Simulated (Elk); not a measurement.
Runs of Elk 11.2.3 (patched build) on InAs. It takes space group F-43m (No. 216, cubic). The conventional cell has a = 6.036 Å, b = 6.036 Å, c = 6.036 Å, α = 90.00°, β = 90.00°, γ = 90.00°. In (site symmetry -43m) is surrounded by 4 As at 2.61 Å. Around As (site symmetry -43m) lie 4 In at 2.61 Å. 

| task | level | potentials or basis | tasks | gmaxvr | lmaxapw | nxlo | lorbcnd | rgkmax | gap on the mesh (eV) | V0 of scaled cells (Å³/atom) | B0 (GPa) |
| --- | --- | --- | --- | --- | --- | --- | --- | --- | --- | --- | --- |
| single point | PBEsol | APW+lo converged | [0, 33, 43, 53] | 20 | 10 | 2 | yes | 10 | none | - | - |
| equation of state | LDA | APW+lo converged | - | 20 | 10 | 2 | yes | 10 | - | (a) | 60 |
| single point | PBE | APW+lo | [0] | 14 | 9 | - | - | 8 | none | - | - |
| equation of state | PBEsol | APW+lo converged | - | 20 | 10 | 2 | yes | 10 | - | 28.21 | 56 |
| single point | PBE | APW+lo converged | [0, 33, 43, 53] | 20 | 10 | 2 | yes | 10 | none | - | - |

Alike in all rows: no spin polarisation; cell as given; k mesh 8 × 8 × 8; smearing fermi-dirac 0.05 eV.

**Question.** Estimate the missing entries.

**Answer.** (a) 27.37.

Caveats: this crystal is a semiconductor, whose small gap the functional closes, so the metal is an error of the method (some runs).

A k mesh can miss the band edges, and the runs leave out spin-orbit coupling on As, In.

A gap of «none» marks a metal or a gap under the smearing width.

Not every run made on this cell is shown here.

Wall-clock times with 2 atoms in the input: PBE single point (2 runs), 15 s to 1.7 min each on 4 threads of Arm Neoverse V2; PBEsol single point (2 runs), 90 s to 9.5 min each on 4 threads of AMD EPYC 7R43 (Zen 3); LDA equation of state, 5.9 min on 4 threads of Intel Xeon 6975P-C (Granite Rapids). Launch command: `OMP_NUM_THREADS=4 elk`. This isn't a like-for-like benchmark. The hosts were shared, so the times are rough.
